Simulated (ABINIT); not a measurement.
A run of ABINIT 10.8.3 (patched build) is set up as follows.

Contents of run.abi:

```
pp_dirpath "./"
pseudos "Ti.GGA_PBE-JTH.xml, Si.GGA_PBE-JTH.xml"

acell 2.7897730971 2.7897730971 3.803934 Angstrom
rprim
     0.6510128017    -0.7590667507     0.0000000000
     0.6510128017     0.7590667507     0.0000000000
     0.0000000000     0.0000000000     1.0000000000
ntypat 2
znucl 22 14
natom 2
typat 1 2
xred
     0.5000000000     0.5000000000     0.0000000000
     0.0000000000     0.0000000000     0.5000000000
chkprim 0
chksymtnons 0
tolsym 1.0e-6

ecut 15.0
pawecutdg 30.0
pawxcdev 0

kptopt 1
ngkpt 10 10 7
nshiftk 1
shiftk 0.0 0.0 0.0

ixc 11

nband 12
occopt 3
tsmear 0.00183747

nstep 100
tolvrs 1.0e-9

iomode 3
prtwf 0
prtden 0
prteig 0
prtebands 0
enunit 2
```

Potentials or basis: JTH PAW PBE v2.0.

The run is started by

```sh
$ abinit run.abi > log 2>&1
```

Task: What does it give for the band gap on the k mesh?

Result: None (metal or under the smearing width).

Task: What does it give for the pressure?

Result: 0.3 GPa.

Stress tensor (GPa, compression positive):
```
-0.10  0.00  0.00
 0.00  0.19  0.00
 0.00  0.00  0.75
```

The PBE single point behind this (2 atoms in its input) took 41 s of wall time on one thread of Arm Neoverse V2. The host was shared with other jobs, which can slow a run.
